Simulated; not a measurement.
# YFe2 (Fd-3m): equation of state

An exercise on one series of results from a longer session: the logs are not shown, and one member is left open.

Computed with an electronic-structure code (DFT PBE, scalar-relativistic, plane waves, PAW, unless a step's input says otherwise).

Spin polarisation is switched off on purpose; where the compound carries moments, volume, stiffness and gap are then not the real material's.

**The structure to begin with**

Symmetry: Fd-3m, No. 227, cubic system. The conventional cell has a = 7.137 Å, b = 7.137 Å, c = 7.137 Å, α = 90.00°, β = 90.00°, γ = 90.00°. Around Y (site symmetry -43m) lie 12 Fe at 2.96 Å and 4 Y at 3.09 Å. Fe (site symmetry -3m) is surrounded by 6 Fe at 2.52 Å.

Structure file:

```cif
data_structure
_symmetry_space_group_name_H-M 'P 1'
_symmetry_Int_Tables_number 1
_cell_length_a 5.0464
_cell_length_b 5.0464
_cell_length_c 5.0464
_cell_angle_alpha 60.000
_cell_angle_beta 60.000
_cell_angle_gamma 60.000
_cell_volume 90.87
loop_
_atom_site_label
_atom_site_type_symbol
_atom_site_fract_x
_atom_site_fract_y
_atom_site_fract_z
_atom_site_occupancy
Y1 Y 0.25000 0.25000 0.25000 1
Y2 Y 0.00000 0.00000 0.00000 1
Fe1 Fe 0.62500 0.62500 0.62500 1
Fe2 Fe 0.12500 0.62500 0.62500 1
Fe3 Fe 0.62500 0.12500 0.62500 1
Fe4 Fe 0.62500 0.62500 0.12500 1
```

An earlier run at PBE left this cell at 15.145 Å³/atom and -0.01 GPa (10×10×10 mesh).

Volume factors to run: 0.980, 1.020, 0.960, 1.040.

The first run:

The input, input.yaml:

```yaml
crystal:
  lattice:
    - [0.0, 3.5443678782, 3.5443678782]
    - [3.5443678782, 0.0, 3.5443678782]
    - [3.5443678782, 3.5443678782, 0.0]
  atoms:
    - { symbol: "Y", position: [0.25, 0.25, 0.25] }
    - { symbol: "Y", position: [0.0, 0.0, 0.0] }
    - { symbol: Fe, position: [0.625, 0.625, 0.625] }
    - { symbol: Fe, position: [0.125, 0.625, 0.625] }
    - { symbol: Fe, position: [0.625, 0.125, 0.625] }
    - { symbol: Fe, position: [0.625, 0.625, 0.125] }
basis:
  ecutwfc: 420
  ecutrho_ratio: 4
kpoints:
  mp_grid: { grid: [10, 10, 10] }
hamiltonian:
  xc: pbe
scf:
  occupations: { method: gaussian, width: 0.05 }
output:
  forces: true
  stress: true
  eigenvalues: true
```

On the command line:

```bash
dft run input.yaml --threads 1 --pin off --max-ram 2560MiB --backend cpu --events-out ev --progress --plain --runs-dir out
```

Steps of the session up to this table: Volume × 0.980; Volume × 1.020; Scaling the volume by 0.960; At 1.040 of the relaxed volume.

One of the session's tables, all rows but one given; the rest of the session is left out.

It belongs to the step «Energy and pressure against volume». 

| volume (Å³/atom) | energy (meV/atom) | pressure (GPa) |
| --- | --- | --- |
| 14.539 | 11.29 | 6.25 |
| 14.842 | 2.69 | 2.95 |
| 15.145 | 0.00 | -0.01 |
| 15.448 | ? | ? |
| 15.751 | 10.09 | -5.10 |

Estimate the missing values for volume (Å³/atom) = 15.448.

Worked estimate for «energy (meV/atom)». A straight line through the neighbours (15.145, 0.00) and (15.751, 10.09) gives 0.00 + (10.09 − 0.00) × (15.448 − 15.145) / (15.751 − 15.145) = 5.05; a parabola fitted to 3 rows on both sides gives 2.47.

As computed: energy (meV/atom): 2.65; pressure (GPa): -2.69. In «energy (meV/atom)» the line misses by +2.40 and the parabola by -0.18.

Time and hardware: 5 of the runs behind this (inputs of 6 atoms) took 5.8 to 50 s of wall time each (median 5.9 s), on one thread of Intel Xeon 6975P-C (Granite Rapids). The hosts were shared, so the times are rough. The program was a development build.
